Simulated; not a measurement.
Debugging an equation of state with a fit of Lu2SeO2, space group P-3m1 (unnamed code through its Python package).

`eos.py`:
```python
import dft as az
import numpy as np
from pymatgen.analysis.eos import EOS

SETTINGS = {
    "functional": "PBEsol",
    "ecut": 420,
    "filling": "Fixed",
    "max_iterations": 70,
    "kmesh": (6, 6, 4),
}

VECTORS = np.array([
    [3.71608, 0.0, 0.0],
    [-1.85804, 3.218219, 0.0],
    [0.0, 0.0, 6.646836],
])
SITES = [
    ("Lu", [1 / 3, 2 / 3, 0.293204]),
    ("Lu", [2 / 3, 1 / 3, 0.706796]),
    ("Se", [0.0, 0.0, 0.0]),
    ("O", [1 / 3, 2 / 3, 0.625103]),
    ("O", [1 / 3, 2 / 3, 0.293204]),
]


def make_crystal(cell):
    crystal = az.Crystal(lattice=az.Lattice.of(cell))
    for symbol, position in SITES:
        crystal = crystal.atom(symbol, position)
    return crystal

volumes, energies, pressures = [], [], []
for scale in np.linspace(0.94, 1.06, 7):
    cell = VECTORS * scale ** (1 / 3)
    job = make_crystal(cell).calculation()
    job = job.functional(SETTINGS["functional"])
    job = job.basis(SETTINGS["ecut"])
    job = job.occupations(SETTINGS["filling"])
    job = job.scf(max_iterations=SETTINGS["max_iterations"])
    job = job.kpoints(*SETTINGS["kmesh"])
    job = job.stress()
    r = job.run().report
    volumes.append(abs(np.linalg.det(cell)) / len(SITES))
    energies.append(r["free_energy_ev"] / len(SITES))
    pressures.append(np.trace(r["stress_gpa"]) / 3)
    print(f"V = {volumes[-1]:8.4f} A^3/atom  F = {energies[-1]:.5f} eV/atom  P = {pressures[-1]:8.3f} GPa")

for form in ["pourier_tarantola", "birch_murnaghan"]:
    fit = EOS(eos_name=form).fit(volumes, energies)
    print(f"{form:18s} V0 {fit.v0:8.4f} A^3/atom  B0 {fit.b0_GPa:7.1f} GPa  B1 {fit.b1:5.2f}")
```

```console
$ python eos.py
Traceback (most recent call last):
  File "eos.py", line 43, in <module>
    r = job.run().report
        ~~~~~~~^^
  ...
dft.RefusalError: atoms 0 (Lu) and 4 (O) coincide: fractional positions [0.3333333333333333, 0.6666666666666666, 0.293204] and [0.3333333333333333, 0.6666666666666666, 0.293204] are 0.00e0 Å apart, within the symmetry tolerance 1e-5 (fractional) on every axis — remove the duplicate or separate the sites (indices count the expanded atom list at the failing check: the typed cell's during the `space_group:` round-trip, otherwise the final one with `supercell:` and `defects:` applied)
```
(Library frames cut from the traceback.)

Why does it end like this?

The fault: two atoms stand on one site, or all but. The change:

```diff
--- before
+++ after
@@ -22,3 +22,3 @@
     ("O", [1 / 3, 2 / 3, 0.625103]),
-    ("O", [1 / 3, 2 / 3, 0.293204]),
+    ("O", [2 / 3, 1 / 3, 0.374897]),
 ]
```

With that change:

`python eos.py` gives:
```text
V =  14.9442 A^3/atom  F = -7155.82104 eV/atom  P =    9.834 GPa
V =  15.2622 A^3/atom  F = -7155.83703 eV/atom  P =    6.315 GPa
V =  15.5802 A^3/atom  F = -7155.84632 eV/atom  P =    3.143 GPa
V =  15.8981 A^3/atom  F = -7155.84969 eV/atom  P =    0.288 GPa
V =  16.2161 A^3/atom  F = -7155.84767 eV/atom  P =   -2.286 GPa
V =  16.5340 A^3/atom  F = -7155.84080 eV/atom  P =   -4.608 GPa
V =  16.8520 A^3/atom  F = -7155.82950 eV/atom  P =   -6.706 GPa
pourier_tarantola  V0  15.9324 A^3/atom  B0   134.6 GPa  B1  4.14
birch_murnaghan    V0  15.9324 A^3/atom  B0   134.4 GPa  B1  4.14
```

What to keep in mind:
- Total energies depend on the potentials; only differences at equal settings carry meaning.
- Shape and fractional positions are held along the curve, so the bulk modulus is an upper value where they are free to relax.
- Pressure is positive in compression.
- The structure comes from a database of computed cells and needn't be a stable or known phase.
- The whole script took 38 s on 1 thread of Intel(R) Xeon(R) Processor @ 2.30GHz, with other jobs on the host, peak memory 0.68 GiB.
